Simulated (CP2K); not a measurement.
NbC (Niobocarbide) in CP2K: convergence with cutoff ry

Crystal: NbC (Niobocarbide).

```
Nb C
1.0
     3.16013    0.00000    0.00000
     1.58007    2.73675    0.00000
     1.58007    0.91225    2.58024
Nb C
1 1
Direct
  0.00989 0.00679 0.99536
  0.50033 0.48555 0.51002
```

The cell isn't the ideal one: atoms moved at random, drawn with an rms of 0.05 Å.

| Quantity | Value |
| --- | --- |
| Program | CP2K 2026.2 |
| Task | single point |
| Functional | PBEsol |
| Potentials or basis | GTH_POTENTIALS Nb GTH-PBE-q13, C GTH-PBE-q4; DZVP-MOLOPT-SR-GTH basis |
| Density cutoff | 1225 eV |
| k mesh | 8 × 8 × 8 |
| Occupations | fermi-dirac, width 0.05 eV |
| Spin | no spin polarisation |

These are the settings of the first run; the series varies cutoff ry, with any setting tied to it.

Hardware: 1 thread of Arm Neoverse V2, with other jobs on the host.

Q: The values tried are 90 Ry, 140 Ry, 190 Ry, 250 Ry, 320 Ry, 380 Ry, 450 Ry, 560 Ry, 720 Ry, loosest first. From which on does the largest force stay within 0.005 eV/Å of the tightest run that finished?

A: From 320 Ry on.

```csv
cutoff ry,"energy less the tightest run, at zero smearing (meV/atom)",pressure (GPa),largest force (eV/Å),SCF cycles,CPU time (s),peak memory (GiB)
90 Ry,-0.12,-3.31,0.837,12,95,0.28
140 Ry,-0.53,-3.26,0.864,12,92,0.28
190 Ry,0.06,-3.27,0.821,12,86,0.28
250 Ry,-0.02,-3.27,0.824,12,97,0.29
320 Ry,0.00,-3.27,0.820,12,92,0.3
380 Ry,0.00,-3.27,0.819,12,100,0.31
450 Ry,0.00,-3.27,0.819,12,94,0.32
560 Ry,0.00,-3.27,0.819,12,100,0.33
720 Ry,0.00,-3.27,0.819,12,93,0.37
```

Against the tightest run, the energy stays within 1 meV/atom from 90 Ry on; the pressure stays within 0.1 GPa from 90 Ry on. The tightest run that finished is the yardstick and may itself not be fully converged.

Caveat, for the tightest run too: the potentials were made for another functional, which shifts forces and pressure; the basis of atomic orbitals isn't converged, which shifts pressures, moduli and gaps.
